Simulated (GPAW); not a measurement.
Write an ASE script for GPAW 26.7.0 that does the following.

* Task: band structure
* Functional: PBE
* Potentials or basis: GPAW PAW data sets (gpaw-data 1.2.1)
* Cutoff: 600 eV
* Basis: pw
* k mesh: 8 × 8 × 8
* Occupations: fermi-dirac, width 0.05 eV
* Spin: no spin polarisation
* Maxiter: 150
* Band path: GXWKGLUWLK,UX
* Band points: 80

The structure of HgS lies in HgS.xyz:

```xyz
2
Lattice="0.0000000000 2.7907650000 2.7907650000 2.7907650000 0.0000000000 2.7907650000 2.7907650000 2.7907650000 0.0000000000" Properties=species:S:1:pos:R:3 pbc="T T T"
Hg     0.0000000000      0.0000000000      0.0000000000
S      2.7907650000      2.7907650000      2.7907650000
```

Measurements of this composition are mostly on another form, of space group No. 152.

The input as run:

run.py

```python
from ase.dft.bandgap import bandgap
from ase.io import read, write
from ase.units import GPa
from gpaw import GPAW, PW

atoms = read('HgS.xyz')

calc = GPAW(mode=PW(600),
            xc='PBE',
            kpts={'size': (8, 8, 8), 'gamma': True},
            occupations={'name': 'fermi-dirac', 'width': 0.05},
            nbands=18,
            convergence={'density': 1e-05, 'energy': 1e-05},
            maxiter=150,
            txt='gpaw.txt')
atoms.calc = calc
energy = atoms.get_potential_energy()
forces = atoms.get_forces()
stress = atoms.get_stress()
calc.write('gs.gpw')
write('result.traj', atoms)
print(f'Energy: {energy:.6f} eV')
print('Forces (eV/A):')
print(forces.round(4))
print('Stress (GPa):', (stress / GPa).round(3))
print('Fermi level:', round(calc.get_fermi_level(), 4), 'eV')
print(f'Gap: {bandgap(calc)[0]:.4f} eV, direct: {bandgap(calc, direct=True)[0]:.4f} eV')

path = atoms.cell.bandpath('GXWKGLUWLK,UX', npoints=80, eps=1e-4)
bs_calc = calc.fixed_density(kpts=path, symmetry='off', nbands=29,
                             convergence={'bands': 'CBM+6.0', 'eigenstates': 1e-6}, txt='bands.txt')
bs = bs_calc.band_structure()
bs.write('bs.json')
print(f'Gap on the path: {bandgap(bs_calc)[0]:.4f} eV')
```

Potentials or basis: GPAW PAW data sets (gpaw-data 1.2.1), pw.

Launch:

```bash
$ OMP_NUM_THREADS=1 python run.py
```

Results of the run:

```yaml
Pressure: -0.2 GPa
Band_gap_along_the_path: none (metal or under the smearing width)
```

Caveat: spin-orbit coupling is left out, which moves the levels of the heavy elements.

It took 81 s on 1 thread of Arm Neoverse N1 (shared host), peak memory 0.26 GiB.
